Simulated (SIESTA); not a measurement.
Mg3Si under changes of volume

One of the cells (20.451 Å³/atom); the others are scaled copies at fixed shape and fractional positions:

```
Si Mg
1.0
     3.14796    0.00000    0.00000
     0.00000    4.96788    0.00000
     0.00000    0.00000    5.23075
Si Mg
1 3
Direct
  0.50000 0.00000 0.16437
  0.50000 0.50000 0.84138
  0.00000 0.50000 0.32648
  0.00000 0.00000 0.66778
```

The cell comes from a database or a generator and needn't be the stable form of this composition.

| Quantity | Value |
| --- | --- |
| Program | SIESTA 5.4.2 |
| Functional | PBEsol |
| Potentials or basis | PseudoDojo 0.4 standard (PBEsol files) |
| Basis | DZP (energy shift 0.003 Ry; two zetas on semicore shells) |
| Grid cutoff | 800 Ry |
| Energy shift | 0.003 Ry |
| k mesh | 9 × 6 × 5 |
| Occupations | fermi-dirac, width 0.05 eV |
| Spin | no spin polarisation |

| volume (Å³/atom) | energy over the lowest point (meV/atom) | pressure (GPa) | largest force (eV/Å) |
| --- | --- | --- | --- |
| 18.847 | 17.16 | 4.0 | 0.069 |
| 19.248 | 8.75 | 2.8 | 0.060 |
| 19.649 | 3.26 | 1.7 | 0.052 |
| 20.451 | 0.00 | -0.3 | 0.036 |
| 20.852 | ? | ? | ? |
| 21.252 | 5.57 | -1.8 | 0.036 |

**Question.** What does the run at 20.852 Å³/atom give?

**Answer.** Energy over the lowest point 1.75 meV/atom; pressure -1.1 GPa; largest force 0.036 eV/Å.

Worked out: A Birch-Murnaghan fit of order 3 (a polynomial in V^(-2/3)) to the other rows has its minimum at 20.32 Å³/atom with B0 = V·E''(V) = 46 GPa and B' = 3.7 at fixed shape and positions, which overstates the stiffness. It gives 1.79 meV/atom at 20.852 Å³/atom, against the run's 1.75, and -dE/dV = -1.1 GPa, against -1.1.

Energies are extrapolated to zero smearing.

Caveats: the basis of atomic orbitals isn't converged, which shifts pressures, moduli and gaps.

Run times: 6 timed runs behind this (PBEsol single point; inputs of 4 atoms) took 48 to 56 s of wall time each (median 53 s), on one thread of Arm Neoverse V2. Launch command of the longest: `siesta < Mg3Si.fdf > Mg3Si.out 2>&1`. The hosts were shared with other jobs.
